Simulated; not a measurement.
Crystal: ZnCu2SnSe4.

```
Sn Se Zn Cu
1.0
    -2.84410    2.84410    5.66890
     2.84410   -2.84410    5.66890
     2.84410    2.84410   -5.66890
Sn Se Zn Cu
1 4 1 2
Direct
  0.50000 0.50000 0.00000
  0.88730 0.36990 0.00000
  0.11270 0.11270 0.48260
  0.36990 0.88730 0.00000
  0.63010 0.63010 0.51740
  0.00000 0.00000 0.00000
  0.25000 0.75000 0.50000
  0.75000 0.25000 0.50000
```

| Property | Result |
| --- | --- |
| Program | unnamed code |
| Task | relaxation of cell and atoms |
| Functional | PBEsol |
| Dispersion | D4 |
| Potentials or basis | built-in PAW |
| Cutoff | 420 eV (not typed: the program's choice for these potentials) |
| k mesh | 7 × 7 × 7 |
| Occupations | fermi-dirac, width 0.05 eV |
| Spin | no spin polarisation |

At the start: volume 22.93 Å³/atom.

**Question.** Where does the relaxation end?

**Answer.** It ends after 5 steps and the volume is 22.18 Å³/atom (-3.3 %); space group I-42m (No. 121, to 0.05 Å).

The path:
```tsv
step	energy change (eV)	largest force (eV/Å)	volume (Å³)
1	0.0000	0.8500	183.42
2	-0.1751	0.1069	180.31
3	-0.1887	0.0274	177.03
4	-0.1892	0.0037	177.41
5	-0.1875	0.0039	177.41
```

Final structure:
```
Sn Se Zn Cu
1.0
    -2.80861    2.80861    5.62251
     2.80861   -2.80861    5.62251
     2.80861    2.80861   -5.62251
Sn Se Zn Cu
1 4 1 2
Direct
  0.50000 0.50000 0.00000
  0.89713 0.37521 0.00000
  0.10287 0.10287 0.47808
  0.37521 0.89713 0.00000
  0.62479 0.62479 0.52192
  0.00000 0.00000 0.00000
  0.25000 0.75000 0.50000
  0.75000 0.25000 0.50000
```

Caveat: the plane-wave basis is chosen anew once the cell has moved, so the energies of steps on either side of that aren't comparable; the run has no spin polarisation; pairwise dispersion overbinds metals, which lowers pressure and volume; the PAW data sets come from PBE, with cores solved anew for the run's functional, which leaves a small shift of forces and pressure.

Cost: the PBEsol+D4 cell relaxation behind this (8 atoms in its input) took 2 min on 4 threads of Arm Neoverse V2, with a peak memory of 0.94 GiB. The command was `dft run input.yaml --threads 4 --pin off --max-ram 11264MiB --backend cpu --events-out ev --progress --plain --runs-dir out`. The host was shared with other jobs. The program was a development build.
